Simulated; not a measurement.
The system is BaP2Rh2.

```
Ba Rh P
1.0
    -1.97503    1.97503    6.39543
     1.97503   -1.97503    6.39543
     1.97503    1.97503   -6.39543
Ba Rh P
1 2 2
Cartesian
  0.0000 0.0000 0.0000
  1.9750 0.0000 3.1977
  0.0000 1.9750 3.1977
  0.0000 0.0000 4.4649
  0.0000 0.0000 8.3260
```

The cell is a database's computed one.

Base run:

| Property | Result |
| --- | --- |
| Program | unnamed code |
| Functional | RPBE |
| Potentials or basis | built-in PAW |
| Cutoff | 420 eV (not typed: the program's choice for these potentials) |
| k mesh | 9 × 9 × 9 |
| Occupations | fermi-dirac, width 0.05 eV |
| Spin | no spin polarisation |

Its results: band gap on the k mesh none (metal or under the smearing width); pressure 3.9 GPa; largest force 0.489 eV/Å.

**Question.** The run is repeated on the same cell with these changes: functional from RPBE to PBE; occupations from fermi-dirac, width 0.05 eV to gaussian, width 0.012 eV. What comes out?

**Answer.** Band gap on the k mesh none (metal or under the smearing width); pressure 1.3 GPa; largest force 0.391 eV/Å.

Caveats: spin-orbit coupling is left out, which moves the levels of the heavy elements (some runs); the PAW data sets come from PBE, with cores solved anew for the run's functional, which leaves a small shift of forces and pressure (some runs).

Wall-clock times with 5 atoms in the input: PBE single point, 2.2 s; RPBE band structure, 4.9 s. They ran on 2 threads of AMD EPYC 9R45 (Zen 5). Launch command: `dft run input.yaml --threads 2 --pin off --max-ram 5632MiB --backend cpu --events-out ev --progress --plain --runs-dir out`. This isn't a like-for-like benchmark. The hosts were shared with other jobs. The program was a development build.
